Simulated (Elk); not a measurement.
# EuP (Fm-3m): Kerr rotation and ellipticity

```yaml
crystal:
  lattice:
    - [0.00000, 2.95807, 2.95807]
    - [2.95807, 0.00000, 2.95807]
    - [2.95807, 2.95807, 0.00000]
  atoms:
    - { symbol: Eu, position: [0.00000, 0.00000, 0.00000] }
    - { symbol: P, position: [0.50000, 0.50000, 0.50000] }
```

The geometry is a structure from the Materials Project, held fixed and not relaxed.

Settings: LDA, 7×7×7 k mesh, Fermi–Dirac smearing of 0.05 eV. Elk is version 11.2.3 with local patches, all-electron APW+lo. Site moments are integrated in spheres about the atoms. Seed fields start moments on Eu1↑, P2↓.

Spin–orbit coupling is on, with moments along z. The ground state is converged again, to looser thresholds, on a 11×11×11 mesh, where the moments are read and the optical conductivity of independent particles is summed with a Lorentzian width of 0.5 eV and a Drude term of the same width. θ + iε = −σxy/(σxx √(1 + 4πiσxx/ω)) for light along z, polarised along x, and the spin magnetisation along +z, which has the majority spins' angular momentum along −z.

```csv
ħω (eV),rotation θ (°),ellipticity ε (°),Re σxx (10¹⁵ s⁻¹),ω Im σxy (10³⁰ s⁻²)
0.30,-0.024,+0.018,3.18,+0.004
0.60,-0.028,+0.030,2.48,+0.005
0.90,-0.050,+0.024,2.11,+0.009
1.20,-0.013,-0.009,1.91,+0.004
1.50,+0.058,+0.035,1.78,-0.015
1.80,+0.094,+0.143,1.76,-0.041
2.10,+0.029,+0.289,1.81,-0.073
2.39,-0.152,+0.363,1.85,-0.087
2.69,-0.314,+0.267,1.93,-0.066
2.99,-0.330,+0.164,2.07,-0.049
3.29,-0.352,+0.157,2.26,-0.065
3.59,-0.458,+0.104,2.50,-0.040
3.89,-0.503,-0.048,2.78,+0.086
4.19,-0.462,-0.174,3.11,+0.243
4.49,-0.408,-0.289,3.44,+0.430
4.79,-0.246,-0.399,3.76,+0.601
5.09,-0.057,-0.310,4.07,+0.456
5.39,-0.055,-0.178,4.35,+0.302
5.69,-0.091,-0.155,4.65,+0.330
5.99,-0.097,-0.126,4.90,+0.323
6.29,-0.158,-0.117,4.98,+0.422
6.59,-0.198,-0.201,4.90,+0.592
6.88,-0.131,-0.283,4.73,+0.500
```

**Question.** What spin and orbital moments go with this spectrum?

**Answer.** Site moments (μB): Eu1 6.43, P2 -0.17. Cell moment 6.25 μB. Orbital moments in the spheres (μB, signed like the spin moments): Eu1 -0.573, P2 +0.005.

Elk makes no search for lower states. An unnamed-code run of the same cell ends with similar spin moments, but no second code checked the orbital moments or the optical spectrum, which moves with the basis, the empty states and the mesh. Without U a semilocal functional puts the f levels too near the Fermi level, which can change moments and the order of magnetic states; site and cell moments are spin moments. With open f shells a run can end in a state that isn't the lowest. Elk adds the coupling by second variation, which makes splittings of heavy p states low. These are results for the start and cell typed. The real compound can order otherwise, in a larger cell, or not at all, since semilocal functionals at zero temperature often overstate magnetism.

The Elk run behind this (2 atoms in its input) took 2.7 min of wall time on 2 threads of Arm Neoverse V1. Command: `OMP_NUM_THREADS=2 elk`. The host was shared with other jobs, which can slow a run.
